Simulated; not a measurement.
## Band table of TaAl3

```yaml
crystal:
  lattice:
    - [-1.92060, 1.92060, 4.27010]
    - [1.92060, -1.92060, 4.27010]
    - [1.92060, 1.92060, -4.27010]
  atoms:
    - { symbol: Ta, position: [0.50000, 0.50000, 0.00000] }
    - { symbol: Al, position: [0.00000, 0.00000, 0.00000] }
    - { symbol: Al, position: [0.75000, 0.25000, 0.50000] }
    - { symbol: Al, position: [0.25000, 0.75000, 0.50000] }
```

Atom numbers follow the list: Ta1, Al2, Al3, Al4.

Structure: COD 4312726, as refined from experiment and not relaxed.

Spin–orbit coupling is left out, though it moves levels of the heavy atoms by tenths of an eV or more.

Computed with DFT, PBE, all-electron LAPW, scalar-relativistic.

Sampling and basis: a Γ-centred 9×9×12 k mesh, Fermi–Dirac smearing of 0.05 eV, basis error target 1 meV/atom, no spin polarisation; this mesh doesn't keep the crystal's whole symmetry, which leaves small spurious terms.

Path points, in fractions of the reciprocal vectors: Γ (0.000, 0.000, 0.000), X (0.000, 0.000, 0.500), P (0.250, 0.250, 0.250), N (0.000, 0.500, 0.000), M (0.500, 0.500, -0.500), S (0.301, 0.699, -0.301), S0 (-0.301, 0.301, 0.301). Levels in eV from the Fermi level; bands 22 to 40, counted from the lowest band of the run. The gap is zero.

```
# k(1/Å) point b22 b23 b24 b25 b26 b27 b28 b29 b30 b31 b32 b33 b34 b35 b36 b37 b38 b39 b40
0.000 Γ -19.56 -19.56 -19.53 -19.50 -19.50 -19.50 -19.50 -10.94 -4.03 -3.02 -2.86 -2.25 -2.25 0.16 1.28 1.28 1.71 1.96 4.37
0.145 - -19.56 -19.56 -19.53 -19.50 -19.50 -19.50 -19.50 -10.85 -3.95 -3.23 -2.89 -2.50 -2.02 -0.37 1.39 1.46 1.88 2.06 4.50
0.289 - -19.56 -19.56 -19.53 -19.50 -19.50 -19.50 -19.50 -10.59 -3.71 -3.56 -3.06 -2.96 -1.69 -1.34 1.62 1.69 1.75 2.89 4.52
0.434 - -19.56 -19.56 -19.53 -19.50 -19.50 -19.50 -19.50 -10.15 -3.84 -3.69 -3.37 -3.04 -2.31 -1.51 1.58 1.77 2.05 3.76 4.00
0.578 - -19.56 -19.56 -19.53 -19.50 -19.50 -19.50 -19.50 -9.57 -4.26 -4.04 -3.45 -3.10 -2.67 -1.55 1.10 1.97 2.30 3.38 4.20
0.723 - -19.56 -19.56 -19.53 -19.50 -19.50 -19.50 -19.50 -8.85 -4.73 -4.15 -4.15 -3.12 -2.37 -1.73 0.37 2.22 2.35 3.17 4.29
0.867 - -19.56 -19.56 -19.53 -19.50 -19.50 -19.50 -19.50 -8.05 -5.08 -4.75 -4.19 -3.11 -2.53 -1.93 0.20 2.26 2.37 3.11 3.87
1.012 - -19.56 -19.56 -19.53 -19.50 -19.50 -19.50 -19.50 -7.25 -5.30 -5.23 -4.19 -3.12 -3.09 -2.10 0.71 2.15 2.42 3.01 3.33
1.157 X -19.56 -19.56 -19.53 -19.50 -19.50 -19.50 -19.50 -6.82 -5.50 -5.37 -4.18 -3.43 -3.09 -2.16 1.12 2.10 2.42 2.72 3.18
1.203 - -19.56 -19.56 -19.53 -19.50 -19.50 -19.50 -19.50 -6.81 -5.50 -5.37 -4.26 -3.34 -3.08 -2.17 1.10 2.10 2.27 2.74 3.33
1.249 - -19.56 -19.56 -19.53 -19.50 -19.50 -19.50 -19.50 -6.80 -5.50 -5.37 -4.41 -3.12 -3.05 -2.20 1.05 2.00 2.10 2.79 3.60
1.295 - -19.56 -19.56 -19.53 -19.50 -19.50 -19.50 -19.50 -6.78 -5.49 -5.38 -4.59 -3.02 -2.86 -2.25 0.92 1.75 2.10 2.86 3.87
1.341 - -19.56 -19.56 -19.53 -19.50 -19.50 -19.50 -19.50 -6.75 -5.49 -5.39 -4.75 -2.96 -2.58 -2.32 0.70 1.59 2.10 2.97 4.08
1.387 - -19.56 -19.56 -19.53 -19.50 -19.50 -19.50 -19.50 -6.73 -5.48 -5.40 -4.89 -2.90 -2.39 -2.29 0.42 1.50 2.10 3.09 3.97
1.433 - -19.56 -19.56 -19.53 -19.50 -19.50 -19.50 -19.50 -6.70 -5.47 -5.42 -4.99 -2.83 -2.48 -2.01 0.13 1.46 2.10 3.23 3.83
1.479 - -19.56 -19.56 -19.53 -19.50 -19.50 -19.50 -19.50 -6.68 -5.46 -5.43 -5.06 -2.74 -2.57 -1.79 -0.10 1.44 2.10 3.38 3.69
1.524 P -19.56 -19.56 -19.53 -19.50 -19.50 -19.50 -19.50 -6.68 -5.44 -5.44 -5.08 -2.66 -2.66 -1.70 -0.20 1.44 2.10 3.53 3.53
1.627 - -19.56 -19.56 -19.53 -19.50 -19.50 -19.50 -19.50 -6.77 -5.86 -5.32 -4.62 -2.82 -2.65 -1.67 0.00 1.37 2.07 3.49 3.69
1.729 - -19.56 -19.56 -19.53 -19.50 -19.50 -19.50 -19.50 -6.96 -6.36 -5.02 -4.00 -3.17 -2.63 -1.56 0.43 1.23 2.05 3.39 4.07
1.831 - -19.57 -19.56 -19.53 -19.50 -19.50 -19.50 -19.50 -7.18 -6.81 -4.64 -3.75 -3.17 -2.60 -1.38 0.68 1.31 2.10 3.29 4.53
1.933 - -19.57 -19.56 -19.53 -19.50 -19.50 -19.50 -19.50 -7.38 -7.18 -4.24 -4.08 -2.57 -2.55 -1.15 0.65 1.55 2.38 3.18 4.99
2.036 - -19.57 -19.56 -19.53 -19.50 -19.50 -19.50 -19.50 -7.54 -7.49 -4.40 -3.86 -2.49 -2.00 -0.89 0.70 1.63 2.82 3.03 4.72
2.138 - -19.57 -19.56 -19.53 -19.50 -19.50 -19.50 -19.50 -7.71 -7.66 -4.64 -3.56 -2.40 -1.60 -0.62 0.95 1.63 2.83 3.14 4.33
2.240 - -19.57 -19.56 -19.53 -19.50 -19.50 -19.50 -19.50 -7.84 -7.73 -4.78 -3.38 -2.31 -1.39 -0.41 1.35 1.63 2.63 3.17 4.02
2.342 N -19.57 -19.56 -19.53 -19.50 -19.50 -19.50 -19.50 -7.88 -7.75 -4.83 -3.32 -2.27 -1.34 -0.33 1.60 1.62 2.54 3.08 3.90
2.454 - -19.57 -19.56 -19.53 -19.50 -19.50 -19.50 -19.50 -8.49 -7.10 -4.79 -3.30 -2.23 -1.34 -0.47 1.33 1.78 2.58 3.10 4.05
2.567 - -19.57 -19.56 -19.53 -19.50 -19.50 -19.50 -19.50 -9.11 -6.38 -4.65 -3.24 -2.12 -1.38 -0.76 0.84 2.18 2.25 3.56 4.25
2.679 - -19.57 -19.56 -19.53 -19.50 -19.50 -19.50 -19.50 -9.65 -5.69 -4.43 -3.14 -1.96 -1.46 -1.05 0.44 1.94 2.61 3.93 4.49
2.791 - -19.57 -19.56 -19.53 -19.50 -19.50 -19.50 -19.50 -10.10 -5.11 -4.10 -3.04 -1.88 -1.62 -1.14 0.23 1.75 2.83 3.81 4.73
2.903 - -19.57 -19.56 -19.53 -19.50 -19.50 -19.50 -19.50 -10.46 -4.66 -3.68 -2.95 -1.97 -1.86 -0.93 0.32 1.70 2.64 3.20 4.67
3.015 - -19.56 -19.56 -19.53 -19.50 -19.50 -19.50 -19.50 -10.73 -4.34 -3.27 -2.91 -2.11 -2.11 -0.54 0.68 1.75 2.14 2.49 4.61
3.127 - -19.56 -19.56 -19.53 -19.50 -19.50 -19.50 -19.50 -10.89 -4.12 -3.04 -2.88 -2.24 -2.21 -0.10 1.10 1.58 1.84 1.95 4.49
3.239 Γ -19.56 -19.56 -19.53 -19.50 -19.50 -19.50 -19.50 -10.94 -4.03 -3.02 -2.86 -2.25 -2.25 0.16 1.28 1.28 1.71 1.96 4.37
3.331 - -19.56 -19.56 -19.53 -19.50 -19.50 -19.50 -19.50 -10.91 -4.41 -2.88 -2.63 -2.23 -2.22 0.16 1.24 1.25 1.75 1.79 4.68
3.423 - -19.56 -19.56 -19.53 -19.50 -19.50 -19.50 -19.50 -10.80 -5.06 -2.96 -2.16 -2.16 -1.99 0.18 1.14 1.14 1.34 2.02 4.87
3.515 - -19.56 -19.56 -19.53 -19.50 -19.50 -19.50 -19.50 -10.62 -5.74 -3.06 -2.06 -2.06 -1.41 0.21 0.97 0.97 1.04 2.38 4.88
3.607 - -19.56 -19.56 -19.53 -19.50 -19.50 -19.50 -19.50 -10.37 -6.40 -3.17 -1.92 -1.92 -1.07 0.25 0.74 0.75 1.06 2.85 4.95
3.699 - -19.56 -19.56 -19.53 -19.50 -19.50 -19.50 -19.50 -10.06 -7.04 -3.27 -1.76 -1.76 -1.05 0.29 0.49 0.49 1.49 3.41 5.10
3.791 - -19.56 -19.56 -19.53 -19.50 -19.50 -19.50 -19.50 -9.69 -7.65 -3.35 -1.59 -1.59 -1.16 0.24 0.24 0.32 2.10 4.03 5.31
3.883 - -19.56 -19.56 -19.53 -19.50 -19.50 -19.50 -19.50 -9.26 -8.22 -3.41 -1.45 -1.45 -1.26 0.04 0.04 0.35 2.66 4.69 5.51
3.975 M -19.56 -19.56 -19.53 -19.50 -19.50 -19.50 -19.50 -8.84 -8.69 -3.42 -1.39 -1.39 -1.30 -0.04 -0.04 0.36 2.90 5.23 5.60
4.056 - -19.56 -19.56 -19.53 -19.50 -19.50 -19.50 -19.50 -8.82 -8.66 -3.49 -1.78 -1.42 -0.87 -0.08 -0.03 0.39 2.98 5.26 5.27
4.138 - -19.56 -19.56 -19.53 -19.50 -19.50 -19.50 -19.50 -8.76 -8.56 -3.74 -2.09 -1.51 -0.44 -0.21 -0.02 0.48 3.17 4.88 5.33
4.220 - -19.56 -19.56 -19.53 -19.50 -19.50 -19.50 -19.50 -8.66 -8.41 -4.17 -2.19 -1.64 -0.40 -0.07 0.00 0.62 3.35 4.59 5.26
4.301 - -19.57 -19.56 -19.53 -19.50 -19.50 -19.50 -19.50 -8.53 -8.20 -4.73 -2.16 -1.78 -0.61 0.01 0.25 0.80 3.30 4.57 4.92
4.383 - -19.57 -19.56 -19.53 -19.50 -19.50 -19.50 -19.50 -8.35 -7.94 -5.33 -2.05 -1.92 -0.83 0.01 0.53 1.02 3.03 4.42 4.63
4.464 - -19.57 -19.56 -19.53 -19.50 -19.50 -19.50 -19.50 -8.14 -7.63 -5.94 -2.04 -1.93 -1.05 -0.02 0.78 1.27 2.76 3.90 4.22
4.546 - -19.57 -19.56 -19.53 -19.50 -19.50 -19.50 -19.50 -7.89 -7.29 -6.52 -2.14 -1.84 -1.25 -0.10 1.01 1.55 2.57 3.40 3.93
4.627 S -19.57 -19.56 -19.53 -19.50 -19.50 -19.50 -19.50 -7.60 -7.25 -6.74 -2.20 -1.83 -1.42 -0.23 1.24 1.87 2.50 2.95 3.76
4.728 - -19.57 -19.56 -19.53 -19.50 -19.50 -19.50 -19.50 -7.61 -7.46 -6.35 -2.23 -2.01 -1.46 -0.30 1.34 1.93 2.54 2.89 3.90
4.829 - -19.57 -19.56 -19.53 -19.50 -19.50 -19.50 -19.50 -7.74 -7.63 -5.74 -2.47 -2.25 -1.41 -0.33 1.44 1.81 2.58 3.10 3.66
4.930 - -19.57 -19.56 -19.53 -19.50 -19.50 -19.50 -19.50 -7.85 -7.72 -5.14 -3.02 -2.26 -1.36 -0.33 1.56 1.66 2.57 3.15 3.71
5.031 - -19.57 -19.56 -19.53 -19.50 -19.50 -19.50 -19.50 -7.88 -7.75 -4.83 -3.32 -2.27 -1.34 -0.33 1.60 1.62 2.54 3.08 3.90
5.131 - -19.57 -19.56 -19.53 -19.50 -19.50 -19.50 -19.50 -7.85 -7.72 -5.14 -3.02 -2.26 -1.36 -0.33 1.56 1.66 2.57 3.15 3.71
5.232 - -19.57 -19.56 -19.53 -19.50 -19.50 -19.50 -19.50 -7.74 -7.63 -5.74 -2.47 -2.25 -1.41 -0.33 1.44 1.81 2.58 3.10 3.66
5.333 - -19.57 -19.56 -19.53 -19.50 -19.50 -19.50 -19.50 -7.61 -7.46 -6.35 -2.23 -2.01 -1.46 -0.30 1.34 1.93 2.54 2.89 3.90
5.434 S0 -19.57 -19.56 -19.53 -19.50 -19.50 -19.50 -19.50 -7.60 -7.25 -6.74 -2.20 -1.83 -1.42 -0.23 1.24 1.87 2.50 2.95 3.76
5.557 - -19.57 -19.56 -19.53 -19.50 -19.50 -19.50 -19.50 -8.01 -7.10 -6.12 -2.22 -1.99 -1.64 -0.52 1.55 2.36 2.41 2.51 3.70
5.680 - -19.57 -19.56 -19.53 -19.50 -19.50 -19.50 -19.50 -8.74 -6.52 -5.39 -2.33 -2.14 -1.81 -0.88 1.46 1.91 2.74 3.00 3.83
5.803 - -19.57 -19.56 -19.53 -19.50 -19.50 -19.50 -19.50 -9.39 -5.87 -4.63 -2.75 -1.95 -1.95 -1.25 0.96 1.62 3.31 3.58 4.07
5.926 - -19.57 -19.56 -19.53 -19.50 -19.50 -19.50 -19.50 -9.93 -5.17 -3.92 -3.16 -2.07 -1.65 -1.59 0.55 1.51 3.79 3.89 4.34
6.049 - -19.57 -19.56 -19.53 -19.50 -19.50 -19.50 -19.50 -10.37 -4.45 -3.53 -3.34 -2.17 -1.87 -1.24 0.41 1.54 3.27 3.56 4.31
6.171 - -19.56 -19.56 -19.53 -19.50 -19.50 -19.50 -19.50 -10.68 -3.80 -3.75 -3.01 -2.24 -2.08 -0.74 0.63 1.69 2.47 2.69 4.51
6.294 - -19.56 -19.56 -19.53 -19.50 -19.50 -19.50 -19.50 -10.88 -3.97 -3.22 -2.88 -2.26 -2.20 -0.19 1.05 1.70 1.85 2.02 4.47
6.417 Γ -19.56 -19.56 -19.53 -19.50 -19.50 -19.50 -19.50 -10.94 -4.03 -3.02 -2.86 -2.25 -2.25 0.16 1.28 1.28 1.71 1.96 4.37
```

The run behind this (4 atoms in its input) needed 3.1 min on one thread (processor not recorded). The program was a development build.
